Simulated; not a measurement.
Trial inputs on CoO2

The reference input for the program (plane-wave DFT with PAW):

```yaml
crystal:
  lattice:
    - [2.8207980692, 0.0, 0.0]
    - [-1.4103990346, 2.4428827869, 0.0]
    - [0.0, 0.0, 4.2403]
  atoms:
    - { symbol: Co, position: [0.0, 0.0, 0.0], spin: 3.0 }
    - { symbol: O, position: [0.3333333333, 0.6666666667, 0.2] }
    - { symbol: O, position: [0.6666666667, 0.3333333333, 0.8] }
basis:
  ecutwfc: 420
kpoints:
  mp_grid: { grid: [6, 6, 4] }
hamiltonian:
  xc: pbe
scf:
  occupations: { method: gaussian, width: 0.1 }
  lower_state_search: "off"
output:
  forces: true
  stress: true
  eigenvalues: true
  populations: true
magnetization:
  spin_polarized: true
```

Command:

```bash
dft run input.yaml --threads 1 --pin off --max-ram 1331MiB --backend cpu --events-out ev --progress --plain --runs-dir out
```

The run converges in 18 SCF iterations on 24 irreducible k-points: pressure 13.50 GPa, largest force 1.401 eV/Å, no gap, cell moment 0.68 μB.

These settings were drawn at random to show what each does; none of the numbers is a converged property of the crystal. Each trial's input is given as a difference from the reference's; energies are extrapolated to zero smearing where there is one, and pressure is positive in compression.

Trial 1 (volume scaled):

```diff
 crystal:
   lattice:
-    - [2.8207980692, 0.0, 0.0]
-    - [-1.4103990346, 2.4428827869, 0.0]
-    - [0.0, 0.0, 4.2403]
+    - [2.5235369713, 0.0, 0.0]
+    - [-1.2617684857, 2.1854471246, 0.0]
+    - [0.0, 0.0, 3.7934490726]
   atoms:
-    - { symbol: Co, position: [0.0, 0.0, 0.0], spin: 3.0 }
+    - { symbol: Co, position: [0.0, 0.0, 0.0], spin: 0.51 }
 kpoints:
-  mp_grid: { grid: [6, 6, 4] }
+  mp_grid: { kspacing: 0.67 }
 output:
+  dos: {}
```

What does the program give?

The run converges in 19 SCF iterations on 12 irreducible k-points: energy 1.36 eV per atom above the reference, pressure 191 GPa, largest force 10.181 eV/Å, no gap, cell moment 0.00 μB. It warns that the starting moments were lost.

Trial 2:

```diff
 crystal:
   atoms:
-    - { symbol: Co, position: [0.0, 0.0, 0.0], spin: 3.0 }
+    - { symbol: Co, position: [0.0, 0.0, 0.0], spin: 0.51 }
 basis:
-  ecutwfc: 420
+  ecutwfc: "40 Ry"
```

How does this run end?

The run converges in 18 SCF iterations on 24 irreducible k-points: energy 5.02 meV per atom below the reference, pressure 13.51 GPa, largest force 1.401 eV/Å, no gap, cell moment 0.68 μB.

Trial 3:

```diff
 crystal:
   atoms:
-    - { symbol: Co, position: [0.0, 0.0, 0.0], spin: 3.0 }
+    - { symbol: Co, position: [0.0, 0.0, 0.0], spin: 0.51 }
 basis:
+  ecutrho_ratio: 6
 scf:
-  occupations: { method: gaussian, width: 0.1 }
+  occupations: { method: fermi_dirac, width: "100 K" }
```

How does this run end?

The run converges in 25 SCF iterations on 24 irreducible k-points: energy 0.22 meV per atom above the reference, pressure 13.36 GPa, largest force 1.358 eV/Å, no gap, cell moment 0.61 μB.

Trial 4:

```diff
 crystal:
   atoms:
-    - { symbol: Co, position: [0.0, 0.0, 0.0], spin: 3.0 }
+    - { symbol: Co, position: [0.0, 0.0, 0.0], spin: 0.51 }
 hamiltonian:
+  dispersion: d3bj
 scf:
-  occupations: { method: gaussian, width: 0.1 }
+  occupations: { method: methfessel_paxton, width: 0.0079 }
```

How does this run end?

The run converges in 17 SCF iterations on 24 irreducible k-points: pressure 10.75 GPa, largest force 1.406 eV/Å, no gap, cell moment 0.71 μB. It warns that the state wasn't tested for a lower one.

Trial 5:

```diff
 crystal:
   atoms:
-    - { symbol: Co, position: [0.0, 0.0, 0.0], spin: 3.0 }
+    - { symbol: Co, position: [0.0, 0.0, 0.0], spin: 0.51 }
 kpoints:
-  mp_grid: { grid: [6, 6, 4] }
+  mp_grid: { kspacing: 0.48 }
 hamiltonian:
+  dispersion: d3bjatm
 scf:
+  mixing: { algorithm: broyden }
+  max_iter: 86
```

How does this run end?

The run converges in 24 SCF iterations on 24 irreducible k-points: pressure 11.09 GPa, largest force 1.413 eV/Å, no gap, cell moment 0.68 μB. It warns that the state wasn't tested for a lower one.

Wall times with 3 atoms in the input: PBE+D3(BJ) single point, 8.3 s; PBE single point (4 runs), 4.9 to 14 s each; PBE+D3(BJ)+ATM single point, 15 s. They ran on one thread (processor not recorded). Each time covers all that its run computed. The program was a development build.
